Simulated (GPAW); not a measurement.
# SnPt3 (Pm-3m) in GPAW: further runs

The runs below take SnPt3 through band structure, equation of state, with PBEsol, LDA.

Program: GPAW 26.7.0. These are calculated values, not measurements. Logs are shortened: lines on timing, memory, paths and dates and some standing lists are left out, and cuts for length are marked. The log counts tension as positive stress, the text compression.

## 1. The structure

The structure is cubic, space group Pm-3m (No. 221). Conventional cell: a = 4.000 Å, b = 4.000 Å, c = 4.000 Å, α = 90.00°, β = 90.00°, γ = 90.00°. Around Pt (site symmetry 4/mmm) lie 8 Pt at 2.83 Å and 4 Sn at 2.83 Å. Sn (site symmetry m-3m) has 12 Pt at 2.83 Å as nearest neighbours.

## 2. Band structure, PBEsol

run.py

```python
from ase import Atoms
from ase.dft.bandgap import bandgap
from ase.io import write
from ase.units import GPa
from gpaw import GPAW, PW, setup_paths

setup_paths.insert(0, '.')

atoms = Atoms(['Pt', 'Pt', 'Pt', 'Sn'],
              cell=[[4.0, 0.0, 0.0],
                    [0.0, 4.0, 0.0],
                    [0.0, 0.0, 4.0]],
              scaled_positions=[[0.5, 0.5, 0.0],
                                [0.5, 0.0, 0.5],
                                [0.0, 0.5, 0.5],
                                [0.0, 0.0, 0.0]],
              pbc=True)

calc = GPAW(mode=PW(600),
            xc='PBEsol',
            kpts={'size': (7, 7, 7), 'gamma': True},
            occupations={'name': 'fermi-dirac', 'width': 0.05},
            nbands=52,
            convergence={'density': 1e-05, 'energy': 1e-05},
            maxiter=150,
            txt='gpaw.txt')
atoms.calc = calc
energy = atoms.get_potential_energy()
forces = atoms.get_forces()
stress = atoms.get_stress()
calc.write('gs.gpw')
write('result.traj', atoms)
print(f'Energy: {energy:.6f} eV')
print('Forces (eV/A):')
print(forces.round(4))
print('Stress (GPa):', (stress / GPa).round(3))
print('Fermi level:', round(calc.get_fermi_level(), 4), 'eV')
print(f'Gap: {bandgap(calc)[0]:.4f} eV, direct: {bandgap(calc, direct=True)[0]:.4f} eV')

path = atoms.cell.bandpath('GXMGRX,MR', npoints=80, eps=1e-4)
bs_calc = calc.fixed_density(kpts=path, symmetry='off', nbands=72,
                             convergence={'bands': 'CBM+6.0', 'eigenstates': 1e-6}, txt='bands.txt')
bs = bs_calc.band_structure()
bs.write('bs.json')
print(f'Gap on the path: {bandgap(bs_calc)[0]:.4f} eV')
```

Potentials or basis: PAW data sets generated in the run's folder for this functional, pw.

Launch:

```sh
> gpaw-setup -f PBEsol Pt Sn
> OMP_NUM_THREADS=1 python run.py
```

gpaw.txt:

```text
__  _  _
 | _ |_)|_||  |
 |__||  | ||/\| - 26.7.0

Input parameters:
  mode=PW(ecut=600.0),
  convergence={'density': 1e-05, 'energy': 1e-05},
  kpts=MonkhorstPack(size=(7, 7, 7), gamma=True),
  maxiter=150,
  nbands=52,
  occupations=Occupations(name='fermi-dirac', width=0.05),
  xc=XC(name='PBEsol')

Diagonalizing LCAO Hamiltonian
Converting LCAO to pw mode
   .---------.
  /|         |
 * |         |
 |Pt         |
 | |  Pt     |
 | .---------.
 |/    Pt   /
 Sn--------*

Atoms  # Å, Bohr magnetons
|   | symbol |        x |        y |        z |    initial magnetic moments |
|---|--------|----------|----------|----------|-----------------------------|
| 0 |     Pt | 2.000000 | 2.000000 | 0.000000 | ( 0.0000,  0.0000,  0.0000) |
| 1 |     Pt | 2.000000 | 0.000000 | 2.000000 | ( 0.0000,  0.0000,  0.0000) |
| 2 |     Pt | 0.000000 | 2.000000 | 2.000000 | ( 0.0000,  0.0000,  0.0000) |
| 3 |     Sn | 0.000000 | 0.000000 | 0.000000 | ( 0.0000,  0.0000,  0.0000) |

Unit cell  # Å
| periodic |        x |        y |        z |  lengths |    angles |
|----------|----------|----------|----------|----------|-----------|
|      yes | 4.000000 | 0.000000 | 0.000000 | 4.000000 | 90.000000 |
|      yes | 0.000000 | 4.000000 | 0.000000 | 4.000000 | 90.000000 |
|      yes | 0.000000 | 0.000000 | 4.000000 | 4.000000 | 90.000000 |

Number of symmetries: 48
Symmetry operations  # r_c * U_cc + t_c -> r_c
|    | kind |            matrix            |
|----|------|------------------------------|
|  0 |  E   |  1, 0, 0,  0, 1, 0,  0, 0, 1 |
|  1 |  σ   |  1, 0, 0,  0, 1, 0,  0, 0,-1 |
|  2 |  σ   |  1, 0, 0,  0, 0, 1,  0, 1, 0 |
|  3 |  C4  |  1, 0, 0,  0, 0, 1,  0,-1, 0 |
|  4 |  C4  |  1, 0, 0,  0, 0,-1,  0, 1, 0 |
|  5 |  σ   |  1, 0, 0,  0, 0,-1,  0,-1, 0 |
|  6 |  σ   |  1, 0, 0,  0,-1, 0,  0, 0, 1 |
|  7 |  C2  |  1, 0, 0,  0,-1, 0,  0, 0,-1 |
|  8 |  σ   |  0, 1, 0,  1, 0, 0,  0, 0, 1 |
|  9 |  C2  |  0, 1, 0,  1, 0, 0,  0, 0,-1 |
| 10 |  C3  |  0, 1, 0,  0, 0, 1,  1, 0, 0 |
| 11 |  S6  |  0, 1, 0,  0, 0, 1, -1, 0, 0 |
| 12 |  S6  |  0, 1, 0,  0, 0,-1,  1, 0, 0 |
| 13 |  C3  |  0, 1, 0,  0, 0,-1, -1, 0, 0 |
| 14 |  C4  |  0, 1, 0, -1, 0, 0,  0, 0, 1 |
| 15 |  S4  |  0, 1, 0, -1, 0, 0,  0, 0,-1 |
| 16 |  C3  |  0, 0, 1,  1, 0, 0,  0, 1, 0 |
| 17 |  S6  |  0, 0, 1,  1, 0, 0,  0,-1, 0 |
| 18 |  σ   |  0, 0, 1,  0, 1, 0,  1, 0, 0 |
| 19 |  C4  |  0, 0, 1,  0, 1, 0, -1, 0, 0 |
| 20 |  C2  |  0, 0, 1,  0,-1, 0,  1, 0, 0 |
| 21 |  S4  |  0, 0, 1,  0,-1, 0, -1, 0, 0 |
| 22 |  S6  |  0, 0, 1, -1, 0, 0,  0, 1, 0 |
| 23 |  C3  |  0, 0, 1, -1, 0, 0,  0,-1, 0 |
| 24 |  S6  |  0, 0,-1,  1, 0, 0,  0, 1, 0 |
| 25 |  C3  |  0, 0,-1,  1, 0, 0,  0,-1, 0 |
| 26 |  C4  |  0, 0,-1,  0, 1, 0,  1, 0, 0 |
| 27 |  σ   |  0, 0,-1,  0, 1, 0, -1, 0, 0 |
| 28 |  S4  |  0, 0,-1,  0,-1, 0,  1, 0, 0 |
| 29 |  C2  |  0, 0,-1,  0,-1, 0, -1, 0, 0 |
| 30 |  C3  |  0, 0,-1, -1, 0, 0,  0, 1, 0 |
| 31 |  S6  |  0, 0,-1, -1, 0, 0,  0,-1, 0 |
| 32 |  C4  |  0,-1, 0,  1, 0, 0,  0, 0, 1 |
| 33 |  S4  |  0,-1, 0,  1, 0, 0,  0, 0,-1 |
| 34 |  S6  |  0,-1, 0,  0, 0, 1,  1, 0, 0 |
| 35 |  C3  |  0,-1, 0,  0, 0, 1, -1, 0, 0 |
| 36 |  C3  |  0,-1, 0,  0, 0,-1,  1, 0, 0 |
| 37 |  S6  |  0,-1, 0,  0, 0,-1, -1, 0, 0 |
| 38 |  σ   |  0,-1, 0, -1, 0, 0,  0, 0, 1 |
| 39 |  C2  |  0,-1, 0, -1, 0, 0,  0, 0,-1 |
| 40 |  σ   | -1, 0, 0,  0, 1, 0,  0, 0, 1 |
| 41 |  C2  | -1, 0, 0,  0, 1, 0,  0, 0,-1 |
| 42 |  C2  | -1, 0, 0,  0, 0, 1,  0, 1, 0 |
| 43 |  S4  | -1, 0, 0,  0, 0, 1,  0,-1, 0 |
| 44 |  S4  | -1, 0, 0,  0, 0,-1,  0, 1, 0 |
| 45 |  C2  | -1, 0, 0,  0, 0,-1,  0,-1, 0 |
| 46 |  C2  | -1, 0, 0,  0,-1, 0,  0, 0, 1 |
| 47 |  i   | -1, 0, 0,  0,-1, 0,  0, 0,-1 |

BZ-sampling:
  Number of BZ points: 343
  Number of IBZ points: 20

  Monkhorst-Pack size: [7, 7, 7]
  Monkhorst-Pack shift: [0, 0, 0]

K-points  # in reciprocal-cell coordinates
|     |                                coordinates |     weight |
|-----|--------------------------------------------|------------|
|   0 | (  0.00000000,   0.00000000,   0.00000000) | 0.00291545 |
|   1 | (  0.14285714,   0.00000000,   0.00000000) | 0.01749271 |
|   2 | (  0.14285714,   0.14285714,   0.00000000) | 0.03498542 |
|   3 | (  0.14285714,   0.14285714,   0.14285714) | 0.02332362 |
|   4 | (  0.28571429,   0.00000000,   0.00000000) | 0.01749271 |
|   5 | (  0.28571429,   0.14285714,   0.00000000) | 0.06997085 |
|   6 | (  0.28571429,   0.14285714,   0.14285714) | 0.06997085 |
|   7 | (  0.28571429,   0.28571429,   0.00000000) | 0.03498542 |
|   8 | (  0.28571429,   0.28571429,   0.14285714) | 0.06997085 |
|   9 | (  0.28571429,   0.28571429,   0.28571429) | 0.02332362 |
| ... |                                            |            |
|  19 | (  0.42857143,   0.42857143,   0.42857143) | 0.02332362 |

Plane wave coefficients: 2164
Cutoff: 600.0 eV

Spin-components: 1 (collinear spins)
Bands:           52
Projectors:      24
Spin-degeneracy: 2
Datatype:        complex128

Parallelization:
  kpt:    1
  domain: 1
  band:   1

Density:
  Valence electrons: 62.0
  Components: 1
  Grid points: [24 24 24]
  Charge: 0.0  # |e|

Potential:
  Grid points: [24 24 24]

species:
  Pt:
    name:    Platinum
    Z:       78.0
    valence: 16
    core:    62
    charge:  0.0  # [|e|]
    compensation charges:
      type: gauss
      rc: 0.41  # [Å]
      lmax: 2
    cutoffs:
      filter: 2.26  # [Å]
      core: 2.26  # [Å]
    projectors
    | kind |    occ | energy [eV] | rcut [Å] |
    |------|--------|-------------|----------|
    |   6s |  1.000 |      -5.666 |    1.307 |
    |   5p |  6.000 |     -56.073 |    1.371 |
    |   6p |  0.000 |      -0.783 |    1.371 |
    |   5d |  9.000 |      -6.179 |    1.307 |
    |    s |        |      21.545 |    1.307 |
    |    d |        |      21.032 |    1.307 |

    Using partial waves for Pt as LCAO basis

  Sn:
    name:    Tin
    Z:       50.0
    valence: 14
    core:    36
    charge:  0.0  # [|e|]
    compensation charges:
      type: gauss
      rc: 0.38  # [Å]
      lmax: 2
    cutoffs:
      filter: 2.23  # [Å]
      core: 2.35  # [Å]
    projectors
    | kind |    occ | energy [eV] | rcut [Å] |
    |------|--------|-------------|----------|
    |   5s |  2.000 |     -10.584 |    1.201 |
    |   5p |  2.000 |      -3.711 |    1.270 |
    |   4d | 10.000 |     -25.798 |    1.185 |
    |    s |        |      16.628 |    1.201 |
    |    p |        |      23.501 |    1.270 |
    |    d |        |       1.413 |    1.185 |

    Using partial waves for Sn as LCAO basis

Reference energy: -1668642.676349  # eV

eigensolver:
  PPCG
  Converge bands: occupied
  niter=2

density mixing:
  MSR1-Mixer
  Pratt-step length: 0.05
  Maximum mixing coefficient: 0.75
  Old densities: 10
  SVD Regularization: 0.005
  Good broyden scale: 1.0
  Trust region scale: 1.0
  Backstep threshold: 4.0
  History deletion threshold: 6.0
  Fourier metric: weight=20.0, sigma=0.015

occupation numbers:
  Fermi-Dirac:
    width: 0.0500  # eV

poisson solver:
  ecut: 4800.0  # eV

xc functional:
  name: PBEsol with 2 nearest neighbor stencil

convergence criteria:
- Maximum integral of absolute [dens]ity change: 1e-05 electrons / valence electron
- Maximum [total energy] change in last 3 cyles: 1e-05 eV / valence electron
- Maximum integral of absolute [eigenst]ate change: 4e-08 eV^2 / valence electron
maximum number of iterations: 150

SCF iterations
|iter     | |      energy | eigst |  dens |
|---------|-|-------------|-------|-------|
|iter:   1| |  -28.904753 | +0.55 |       |
|iter:   2| |  -28.966509 | -1.64 | -1.31 |
|iter:   3| |-405038.574587 | +5.27 | -1.30 |
|iter:   4| |  -18.749141 | +2.92 | +1.23 |
|iter:   5| |  -25.145160 | +1.41 | -0.82 |
|iter:   6| |  -28.030696 | -0.72 | -1.46 |
|iter:   7| |  -28.006044 | -2.41 | -2.05 |
|iter:   8| |  -27.944247 | -2.96 | -2.20 |
|iter:   9| |  -27.968458 | -3.63 | -2.95 |
|iter:  10| |  -27.993409 | -3.13 | -2.85 |
|iter:  11| |  -27.994311 | -4.18 | -2.87 |
|iter:  12| |  -27.993577 | -4.56 | -3.02 |
|iter:  13| |  -27.993298 | -5.73 | -3.31 |
|iter:  14| |  -27.993610c| -5.29 | -3.89 |
|iter:  15| |  -27.993685c| -5.46 | -4.34 |
|iter:  16| |  -27.993685c| -7.34 | -4.97 |
|iter:  17| |  -27.993685c| -7.92c| -5.80c|

Converged in 17 steps
Energy contributions relative to reference atoms: (reference = -1668642.676349)

Energy contributions:
  Kinetic:          -8.063483
  Coulomb:           6.107363
  Zero:             -1.870088
  External:          0.000000
  Xc:              -24.165056
  Entropy:          -0.004844
  Spinorbit:         0.000000
  ----------------------------
  Free energy:     -27.996107
  Extrapolated:    -27.993685

dipole moment: (-26.990658, -26.990658, -26.990658)  # |e|*Ang

Fermi level: 12.085
Eigenvalues  # (at kpt = [0.000, 0.000, 0.000])
| band index |      eig [eV] | occ [0-2] |
|------------|---------------|-----------|
|          0 |       -40.863 |     2.000 |
|        ... |               |           |
|         22 |         9.419 |     2.000 |
|         23 |         9.419 |     2.000 |
|         24 |        10.769 |     2.000 |
|         25 |        10.769 |     2.000 |
|         26 |        10.769 |     2.000 |
|         27 |        10.806 |     2.000 |
[... 8 lines left out ...]
|         36 |        19.856 |     0.000 |
|         37 |        19.856 |     0.000 |
|        ... |               |           |
|         51 |        30.243 |     0.000 |

No gap
No difference between direct/indirect transitions

Forces  # eV/Ang
|        x |        y |        z |
|----------|----------|----------|
|  0.00000 |  0.00000 | -0.00000 |  # Pt   0
|  0.00000 | -0.00000 |  0.00000 |  # Pt   1
| -0.00000 |  0.00000 |  0.00000 |  # Pt   2
| -0.00000 |  0.00000 | -0.00000 |  # Sn   3

Stress tensor  # eV/Ang^3
|         x |         y |         z |
|-----------|-----------|-----------|
| -0.004222 | -0.000000 |  0.000000 |
| -0.000000 | -0.004222 |  0.000000 |
|  0.000000 |  0.000000 | -0.004222 |

# Writing to gs.gpw (mode='')
```

It took 3.3 min on 1 thread of Intel Xeon at 2.70GHz, shared host; peak memory 0.48 GiB.

What came out:

```yaml
Free_energy: -27.9961 eV
Pressure: 0.7 GPa
Band_gap_along_the_path: none (metal or under the smearing width)
```

Levels at the corners of the path, in eV from the Fermi level:
| point | band 27 | band 28 | band 29 | band 30 | band 31 | band 32 | band 33 | band 34 | band 35 | band 36 |
| --- | --- | --- | --- | --- | --- | --- | --- | --- | --- | --- |
| Γ | -1.32 | -1.28 | -1.28 | -0.47 | 0.08 | 0.08 | 0.08 | 2.96 | 6.29 | 6.29 |
| X | -2.53 | -2.53 | -2.40 | -1.17 | 0.09 | 1.88 | 3.87 | 3.87 | 5.33 | 5.33 |
| M | -2.79 | -2.62 | -2.13 | -1.96 | -1.60 | 0.87 | 0.87 | 5.09 | 6.66 | 7.64 |
| Γ | -1.32 | -1.28 | -1.28 | -0.47 | 0.08 | 0.08 | 0.08 | 2.96 | 6.29 | 6.29 |
| R | -2.65 | -2.13 | -2.13 | -0.80 | -0.38 | -0.38 | -0.38 | 0.89 | 3.65 | 3.65 |
| X | -2.53 | -2.53 | -2.40 | -1.17 | 0.09 | 1.88 | 3.87 | 3.87 | 5.33 | 5.33 |
| M | -2.79 | -2.62 | -2.13 | -1.96 | -1.60 | 0.87 | 0.87 | 5.09 | 6.66 | 7.64 |
| R | -2.65 | -2.13 | -2.13 | -0.80 | -0.38 | -0.38 | -0.38 | 0.89 | 3.65 | 3.65 |

Caveat: spin-orbit coupling is left out, which moves the levels of the heavy elements.

## 3. Band structure, LDA

run.py: that of step 2 with these lines changed.

```diff
@@ -4,5 +4,3 @@
 from ase.units import GPa
-from gpaw import GPAW, PW, setup_paths
-
-setup_paths.insert(0, '.')
+from gpaw import GPAW, PW
 
@@ -19,3 +17,3 @@
 calc = GPAW(mode=PW(600),
-            xc='PBEsol',
+            xc='LDA',
             kpts={'size': (7, 7, 7), 'gamma': True},
```

Potentials or basis: the program's PAW data sets (release 1.2.1) made for this functional, pw.

Launch:

```sh
> OMP_NUM_THREADS=1 python run.py
```

Run time: 2.9 min. Hardware: 1 thread of Intel Xeon at 2.70GHz, shared host; peak memory 0.48 GiB.

It converged, with:

* Free energy: -30.0176 eV
* Pressure: -4.3 GPa
* Band gap along the path: none (metal or under the smearing width)

Levels at the corners of the path, in eV from the Fermi level:
```
point  band 27  band 28  band 29  band 30  band 31  band 32  band 33  band 34  band 35  band 36
    Γ    -1.31    -1.27    -1.27    -0.46     0.08     0.08     0.08     2.82     6.26     6.26
    X    -2.53    -2.53    -2.40    -1.17     0.09     1.78     3.85     3.85     5.35     5.35
    M    -2.78    -2.61    -2.12    -1.96    -1.60     0.87     0.87     5.08     6.61     7.58
    Γ    -1.31    -1.27    -1.27    -0.46     0.08     0.08     0.08     2.82     6.26     6.26
    R    -2.64    -2.12    -2.12    -0.76    -0.37    -0.37    -0.37     0.81     3.63     3.63
    X    -2.53    -2.53    -2.40    -1.17     0.09     1.78     3.85     3.85     5.35     5.35
    M    -2.78    -2.61    -2.12    -1.96    -1.60     0.87     0.87     5.08     6.61     7.58
    R    -2.64    -2.12    -2.12    -0.76    -0.37    -0.37    -0.37     0.81     3.63     3.63
```

Caveat: spin-orbit coupling is left out, which moves the levels of the heavy elements.

## 4. Equation of state, LDA

run.py

```python
from ase import Atoms
from ase.eos import EquationOfState
from ase.io import Trajectory
from ase.units import GPa
from gpaw import GPAW, PW

atoms = Atoms(['Pt', 'Pt', 'Pt', 'Sn'],
              cell=[[4.0, 0.0, 0.0],
                    [0.0, 4.0, 0.0],
                    [0.0, 0.0, 4.0]],
              scaled_positions=[[0.5, 0.5, 0.0],
                                [0.5, 0.0, 0.5],
                                [0.0, 0.5, 0.5],
                                [0.0, 0.0, 0.0]],
              pbc=True)

traj = Trajectory('eos.traj', 'w')
volumes, energies = [], []
for x in [0.94, 0.96, 0.98, 1.0, 1.02, 1.04, 1.06]:
    a = atoms.copy()
    a.set_cell(atoms.cell * x**(1 / 3), scale_atoms=True)
    calc = GPAW(mode=PW(600),
                xc='LDA',
                kpts={'size': (7, 7, 7), 'gamma': True},
                occupations={'name': 'fermi-dirac', 'width': 0.05},
                nbands=52,
                convergence={'density': 1e-05, 'energy': 1e-05},
                maxiter=150,
                txt=f'eos-{x:.2f}.txt')
    a.calc = calc
    energies.append(a.get_potential_energy(force_consistent=True))
    volumes.append(a.get_volume())
    p = -a.get_stress()[:3].mean() / GPa
    calc.write(f'eos-{x:.2f}.gpw')
    traj.write(a)
    print(f'{x:.2f} {volumes[-1]:10.4f} A^3 {energies[-1]:14.6f} eV {p:9.3f} GPa', flush=True)

v0, e0, B = EquationOfState(volumes, energies, eos='birchmurnaghan').fit()
print(f'V0 = {v0:.4f} A^3, E0 = {e0:.6f} eV, B0 = {B / GPa:.2f} GPa')
```

Launch:

```sh
> OMP_NUM_THREADS=1 python run.py
```

Run time: 7.8 min. Hardware: 1 thread of Intel Xeon at 2.70GHz, shared host; peak memory 0.39 GiB.

It converged, with:

```
Equilibrium volume                      : 15.71 Å³/atom
Bulk modulus                            : 243 GPa
Pressure derivative of the bulk modulus : 5.4
```

Energy against volume, from the lowest point:
| volume (Å³/atom) | energy (meV/atom) |
| --- | --- |
| 15.040 | 23.57 |
| 15.360 | 6.10 |
| 15.680 | 0.00 |
| 16.000 | 3.90 |
| 16.320 | 16.59 |
| 16.640 | 36.98 |
| 16.960 | 64.14 |

The run has no spin-orbit coupling, so splittings on Pt are missing. LDA usually gives volumes a few per cent too small.

## 5. Summary

```csv
task,level,potentials or basis,band path,band points,pressure (GPa)
band structure,PBEsol,"PAW data sets generated in the run's folder for this functional, pw","GXMGRX,MR",80,0.7
band structure,LDA,"the program's PAW data sets (release 1.2.1) made for this functional, pw","GXMGRX,MR",80,-4.3
equation of state,LDA,"the program's PAW data sets (release 1.2.1) made for this functional, pw",-,-,-
```

Alike in all rows: no spin polarisation; cell as given; k mesh 7 × 7 × 7; cutoff (eV) 600; smearing fermi-dirac 0.05 eV.

Caveats: spin-orbit coupling is left out, which moves the levels of the heavy elements (some runs).

Total energies depend on the potentials used, so only differences within one code and one set of settings carry meaning.
